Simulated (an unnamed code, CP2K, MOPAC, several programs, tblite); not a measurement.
Energy against volume for GaO₂H (Pmn2_1) from a database of computed structures, at fixed shape and fractional coordinates, computed by several methods (PBE and r2SCAN, where shown, with plane waves in the unnamed code); the cell shown is that of r2SCAN. With free coordinates or axes held, a curve is too stiff, and on another method's shape its minimum isn't the method's own volume. The symmetry is Pmn2_1 (No. 31, orthorhombic); a = 2.958 Å, b = 4.346 Å, c = 4.905 Å in the conventional setting, 7.88 Å³ an atom. Around Ga lie 6 O at 1.93–2.13 Å; around H lie 2 O at 1.01–1.57 Å; around O lie 1 H at 1.01 Å and 3 Ga at 2.04–2.13 Å; around O lie 1 H at 1.57 Å and 3 Ga at 1.93–1.94 Å. The values are computed, spin-unpolarised, and not measurements. Energies count from each curve's lowest point; fits are third-order Birch-Murnaghan.

```yaml
crystal:
  lattice:
    - [2.95796, 0.00000, 0.00000]
    - [0.00000, 4.34595, 0.00000]
    - [0.00000, 0.00000, 4.90481]
  atoms:
    - { symbol: Ga, position: [0.50000, 0.22167, 0.50141] }
    - { symbol: Ga, position: [0.00000, 0.77833, 0.00141] }
    - { symbol: H, position: [0.50000, 0.31163, 0.01980] }
    - { symbol: H, position: [0.00000, 0.68837, 0.51980] }
    - { symbol: O, position: [0.00000, 0.50167, 0.64337] }
    - { symbol: O, position: [0.50000, 0.49833, 0.14337] }
    - { symbol: O, position: [0.00000, 0.99319, 0.34872] }
    - { symbol: O, position: [0.50000, 0.00681, 0.84872] }
```

Task: GFN2-xTB (tblite), on the shape of the cell shown, as a cluster of 96 atoms at the zone centre, gives
```
V (Å³/atom)  E (meV/atom)
      6.936         89.68
      7.409         25.56
      7.881          0.00
      8.354          4.22
      8.827         30.98
```
What equilibrium volume and bulk modulus follow?

Result: V₀ = 8.04 Å³ an atom and B₀ = 155 GPa.

light PBE (260 eV, its own mesh), on the shape of the cell shown:
```tsv
V (Å³/atom)	E (meV/atom)
7.251	80.34
7.566	76.78
7.881	17.57
8.197	0.00
8.512	56.21
8.827	91.75
```
The points scatter about a smooth fit, as a low cutoff and a light mesh can make them, so no fit is quoted.

PM7 (MOPAC), on the shape of the cell shown, as a cluster of 96 atoms at the zone centre:
```tsv
V (Å³/atom)	E (meV/atom)
6.936	73.42
7.409	0.29
7.881	0.00
8.354	51.50
8.827	138.15
```
V₀ = 7.64 Å³ an atom and B₀ = 333 GPa.

PBE/SZV (CP2K), on the shape of the cell shown:
```csv
V (Å³/atom),E (meV/atom)
6.936,326.82
7.409,164.33
7.881,66.05
8.354,15.09
8.827,0.00
```
The lowest point is an end point, so the minimum isn't bracketed.

Task: PBE, on the shape of its own relaxed cell, gives
```csv
V (Å³/atom),E (meV/atom)
7.742,19.44
7.989,4.64
8.236,0.00
8.483,4.05
8.730,15.48
```
What equilibrium volume and bulk modulus follow?

Result: V₀ = 8.24 Å³ an atom and B₀ = 187 GPa.

Wall time of the runs: PBE single point in the unnamed code (11 runs, 8 atoms), 0.59 to 5 s each on 2 threads. They ran on Arm Neoverse V2. The hosts were shared, and the unnamed code was a development build.
